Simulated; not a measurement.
Input and command of a calculation (plane waves; scalar-relativistic PAW potentials unless the input names others):

```yaml
crystal:
  lattice:
    - [3.2300235054, 0.0, 0.0]
    - [-1.6150117527, 2.7972824105, 0.0]
    - [0.0, 0.0, 31.6070166434]
  atoms:
    - { symbol: O, position: [0.7142855876, 0.2857144124, 0.239191092] }
    - { symbol: Zn, position: [0.3809478583, 0.6190521417, 0.247888595] }
    - { symbol: O, position: [0.3814435359, 0.6185564641, 0.3156112929] }
    - { symbol: Zn, position: [0.7147819098, 0.2852180902, 0.3295266746] }
    - { symbol: O, position: [0.7159274392, 0.2840725608, 0.3955663751] }
    - { symbol: Zn, position: [0.3825785937, 0.6174214063, 0.4107481753] }
    - { symbol: O, position: [0.3827246959, 0.6172753041, 0.4765485096] }
    - { symbol: Zn, position: [0.7150335181, 0.2849664819, 0.4926825204] }
basis:
  ecutwfc: 420
kpoints:
  mp_grid: { grid: [9, 9, 1] }
hamiltonian:
  xc: pbesol
scf:
  occupations: { method: gaussian, width: 0.05 }
  mixing: { algorithm: anderson, beta: 0.001, ndim: 1 }
  max_iter: 50
output:
  forces: true
  eigenvalues: true
  stress: true
efield:
  axis: 3
  dipole_correction: true
  ramp_width: 0.04
```

```bash
dft run input.yaml --threads 4 --pin off --max-ram 10240MiB --backend cpu --events-out ev --progress --plain --runs-dir out
```

Abridged log:
```
Pseudopotentials: kind: paw
Pseudopotential: O, paw, valence charge 6, recommended cutoff 420 eV (normal)
Pseudopotential: Zn, paw, valence charge 12, recommended cutoff 420 eV (normal)
Functional definition: PBEsol
Crystal: 8 atoms, lattice volume = 285.578 Å³
Basis set: ecut = 420 eV, 5697 PW (Γ), exchange–correlation on 48×48×432 points (8 copies of the dense FFT grid, shifted against one another)
Bands: 44, of which v1, the nominal top of the filled ones, is band 36 counted from 1 (35 counted from 0)
Symmetry: 2 space group operations
Space group: Cm (ITA 8), of the structure as read, at distance tolerance 6.6e-5 Å
k-points: 25 of 81 (time reversal used)
Initial density: superposition of atomic densities (neutral atoms: chi_scale 0, normalization atom), corrected by the library's trained network
Initial wavefunctions: pseudopotential atomic-orbital guess
Functional: x = pbesol(κ = 0.804, μ = 0.12345679), c = pbesol(β = 0.046)
SCF iter   1: F=—  HF=-15366.786647 eV  |F-HF|=—  |Δ(HF+E_count)|=         —  Δρ=8.27e-3  dr2=3.56e-1  ethr=1.77e-3  p=0.139 e·Å  D=8.79e-2 V/Å  ΔV_dip=-2.78 eV  dr2_dipole=8.15e-2  V_vac-E_F(+/−)=3.59/6.37 eV  ⟨swp⟩=10.4  Hψ=6180  notcnv=0  defer=22
efield: sawtooth ramp at fractional position 0.8459 (placed from the atoms, in the widest stretch of the axis that holds none; the zero of the levels goes with the place), width 0.0400; the density the first Hamiltonian is built on has a dipole p = 0.139 e·Å; the dipole correction subtracts the counter field D = 8.79e-2 V/Å, which shifts the + side's vacuum level by -2.78 eV against the − side's; the planar-averaged density in the ramp window peaks in size at 4.8e-6 e/Å³
SCF iter   2: F=—  HF=-15366.787977 eV  |F-HF|=—  |Δ(HF+E_count)|=   1.33e-3  Δρ=8.35e-3  dr2=3.54e-1  ethr=4.95e-4  p=0.139 e·Å  D=8.79e-2 V/Å  ΔV_dip=-2.78 eV  dr2_dipole=7.80e-2  V_vac-E_F(+/−)=3.59/6.37 eV  ⟨swp⟩=1.0  Hψ=1301  notcnv=0  defer=40
SCF iter   3: F=—  HF=-15366.787951 eV  |F-HF|=—  |Δ(HF+E_count)|=   2.54e-5  Δρ=8.35e-3  dr2=3.53e-1  ethr=4.91e-4  p=0.139 e·Å  D=8.80e-2 V/Å  ΔV_dip=-2.78 eV  dr2_dipole=7.79e-2  V_vac-E_F(+/−)=3.59/6.37 eV  ⟨swp⟩=1.0  Hψ=1041  notcnv=0  defer=40
SCF iter   4: F=—  HF=-15366.787742 eV  |F-HF|=—  |Δ(HF+E_count)|=   2.09e-4  Δρ=8.33e-3  dr2=3.53e-1  ethr=4.91e-4  p=0.139 e·Å  D=8.80e-2 V/Å  ΔV_dip=-2.78 eV  dr2_dipole=7.78e-2  V_vac-E_F(+/−)=3.59/6.37 eV  ⟨swp⟩=1.0  Hψ=1041  notcnv=0  defer=40
SCF iter   5: F=—  HF=-15366.787504 eV  |F-HF|=—  |Δ(HF+E_count)|=   2.38e-4  Δρ=8.32e-3  dr2=3.52e-1  ethr=4.90e-4  p=0.139 e·Å  D=8.80e-2 V/Å  ΔV_dip=-2.78 eV  dr2_dipole=7.77e-2  V_vac-E_F(+/−)=3.59/6.37 eV  ⟨swp⟩=1.0  Hψ=1041  notcnv=0  defer=40
SCF iter   6: F=—  HF=-15366.787265 eV  |F-HF|=—  |Δ(HF+E_count)|=   2.39e-4  Δρ=8.30e-3  dr2=3.51e-1  ethr=4.89e-4  p=0.139 e·Å  D=8.80e-2 V/Å  ΔV_dip=-2.78 eV  dr2_dipole=7.76e-2  V_vac-E_F(+/−)=3.59/6.37 eV  ⟨swp⟩=1.0  Hψ=1041  notcnv=0  defer=40
SCF iter   7: F=—  HF=-15366.787027 eV  |F-HF|=—  |Δ(HF+E_count)|=   2.38e-4  Δρ=8.29e-3  dr2=3.50e-1  ethr=4.88e-4  p=0.139 e·Å  D=8.81e-2 V/Å  ΔV_dip=-2.78 eV  dr2_dipole=7.75e-2  V_vac-E_F(+/−)=3.59/6.37 eV  ⟨swp⟩=1.0  Hψ=1041  notcnv=0  defer=40
SCF iter   8: F=—  HF=-15366.786787 eV  |F-HF|=—  |Δ(HF+E_count)|=   2.39e-4  Δρ=8.27e-3  dr2=3.49e-1  ethr=4.86e-4  p=0.139 e·Å  D=8.81e-2 V/Å  ΔV_dip=-2.78 eV  dr2_dipole=7.75e-2  V_vac-E_F(+/−)=3.59/6.37 eV  ⟨swp⟩=1.0  Hψ=1041  notcnv=0  defer=40
   ...
SCF iter  30: F=—  HF=-15366.781852 eV  |F-HF|=—  |Δ(HF+E_count)|=   2.15e-4  Δρ=7.89e-3  dr2=3.31e-1  ethr=4.61e-4  p=0.140 e·Å  D=8.87e-2 V/Å  ΔV_dip=-2.80 eV  dr2_dipole=7.58e-2  V_vac-E_F(+/−)=3.58/6.39 eV  ⟨swp⟩=1.0  Hψ=1041  notcnv=0  defer=40
SCF iter  31: F=—  HF=-15366.781638 eV  |F-HF|=—  |Δ(HF+E_count)|=   2.14e-4  Δρ=7.87e-3  dr2=3.31e-1  ethr=1.39e-6  p=0.140 e·Å  D=8.87e-2 V/Å  ΔV_dip=-2.80 eV  dr2_dipole=7.57e-2  V_vac-E_F(+/−)=3.58/6.39 eV  ⟨swp⟩=11.9  Hψ=3695  notcnv=0
Mixer restart at iter 31: flushing history
iteration 31: the SCF's residuals had fallen too slowly under its mixing. It goes on by minimising its free energy, and can end on another state than longer mixing would; under `scf.algorithm: density_mixing` no SCF does so, but by `scf.convergence.dm_fallback`
SCF iter  32: F=—  HF=-15366.814913 eV  |F-HF|=—  |Δ(HF+E_count)|=   3.33e-2  Δρ=1.15e-2  dr2=4.28e-1  ethr=1.39e-6  p=0.209 e·Å  D=1.32e-1 V/Å  ΔV_dip=-4.18 eV  dr2_dipole=7.27e-2  V_vac-E_F(+/−)=3.00/7.18 eV  ⟨swp⟩=12.3  Hψ=11595  notcnv=0
SCF iter  33: F=—  HF=-15366.727957 eV  |F-HF|=—  |Δ(HF+E_count)|=   8.70e-2  Δρ=2.81e-3  dr2=1.75e-1  ethr=1.39e-6  p=0.187 e·Å  D=1.18e-1 V/Å  ΔV_dip=-3.74 eV  dr2_dipole=6.47e-2  V_vac-E_F(+/−)=3.06/6.80 eV  ⟨swp⟩=10.9  Hψ=7821  notcnv=0
SCF iter  34: F=—  HF=-15366.722304 eV  |F-HF|=—  |Δ(HF+E_count)|=   5.65e-3  Δρ=3.42e-4  dr2=3.08e-3  ethr=1.39e-6  p=0.181 e·Å  D=1.15e-1 V/Å  ΔV_dip=-3.63 eV  dr2_dipole=1.18e-3  V_vac-E_F(+/−)=3.14/6.77 eV  ⟨swp⟩=9.2  Hψ=6594  notcnv=0
SCF iter  35: F=—  HF=-15366.722234 eV  |F-HF|=—  |Δ(HF+E_count)|=   7.02e-5  Δρ=1.96e-5  dr2=7.73e-7  ethr=1.39e-6  p=0.182 e·Å  D=1.15e-1 V/Å  ΔV_dip=-3.64 eV  dr2_dipole=1.21e-9  V_vac-E_F(+/−)=3.13/6.77 eV  ⟨swp⟩=5.0  Hψ=3258  notcnv=0
SCF iter  36: F=-15366.722233 eV  HF=-15366.722233 eV  |F-HF|=4.18e-8  |Δ(HF+E_count)|=   2.41e-7  Δρ=4.52e-6  dr2=4.39e-8  ethr=1.39e-10  p=0.182 e·Å  D=1.15e-1 V/Å  ΔV_dip=-3.64 eV  dr2_dipole=9.29e-11  V_vac-E_F(+/−)=3.13/6.77 eV  ⟨swp⟩=5.1  Hψ=5921  notcnv=0
SCF iter  37: F=-15366.722233 eV  HF=-15366.722233 eV  |F-HF|=4.18e-8  |Δ(HF+E_count)|=  3.82e-11  Δρ=4.52e-6  dr2=4.39e-8  ethr=6.10e-11  p=0.182 e·Å  D=1.15e-1 V/Å  ΔV_dip=-3.64 eV  dr2_dipole=9.85e-11  V_vac-E_F(+/−)=3.13/6.77 eV  ⟨swp⟩=3.2  Hψ=5712  notcnv=0
SCF 1 converged in 37 iterations: F = -15366.722233 eV  dr2 = 4.39e-8
SCF converged after 37 iterations
Free energy (F): -15366.722233 eV
Harris-Foulkes:  -15366.722233 eV  (|F-HF|=4.18e-8)
Internal energy: -15366.718128 eV  (E = F + TS)
E sigma→0 (E₀):  -15366.720180 eV
Entropy (-TS):   -0.004106 eV (-0.513 meV/atom)
Fermi energy:    -0.703056 eV
Dipole field:    D = 0.115302 V/Å  (p = 0.181971 e·Å, saw-weighted, corrected)
Work function:   Φ+ = 3.1300 eV   Φ− = 6.7744 eV
Levels:          The Fermi level and band energies are counted from a zero that moves with the ramp; work functions are not
--- Forces (eV/Å), atoms counted from 1 ---
  atom   1  O      0.00110886    -0.00064020     0.03285711
  atom   2  Zn     0.00131697    -0.00076035    -0.05080785
  atom   3  O      0.00112328    -0.00064852     0.18205535
  atom   4  Zn     0.00054156    -0.00031267    -0.30687501
  atom   5  O     -0.00334167     0.00192931     0.40422995
  atom   6  Zn    -0.00118857     0.00068622    -0.49170140
  atom   7  O     -0.04703630     0.02715642     0.91346718
  atom   8  Zn     0.04747609    -0.02741033    -0.68321186
--- Stress (GPa, compression-positive) ---
        0.919698      -0.024293       0.005148
       -0.024293       0.891647      -0.002972
        0.005148      -0.002972       0.146084
  P = ⅓ Tr σ = 0.6525 GPa (6.525 kbar)
```

One setting here is unusual or wrong in general: mixing far too weak (scf.mixing: not typed → {"algorithm": "anderson", "beta": 0.001, "ndim": 1}). For this cell it did little harm to the result: the run converged in 37 SCF iterations (reference: 14) with an energy at zero smearing within 0.01 meV/atom of the reference's, pressure 0.65 GPa (averaged over a cell that holds vacuum), largest force 0.915 eV/Å, no gap on the mesh. A reference run from the same start on usual settings converged with pressure 0.65 GPa (averaged over a cell that holds vacuum), largest force 0.915 eV/Å, no gap on the mesh.

Time: 18 s on 4 threads of AMD EPYC 9R45 96-Core Processor (Zen 5), on a shared host, peak memory 1.1 GiB.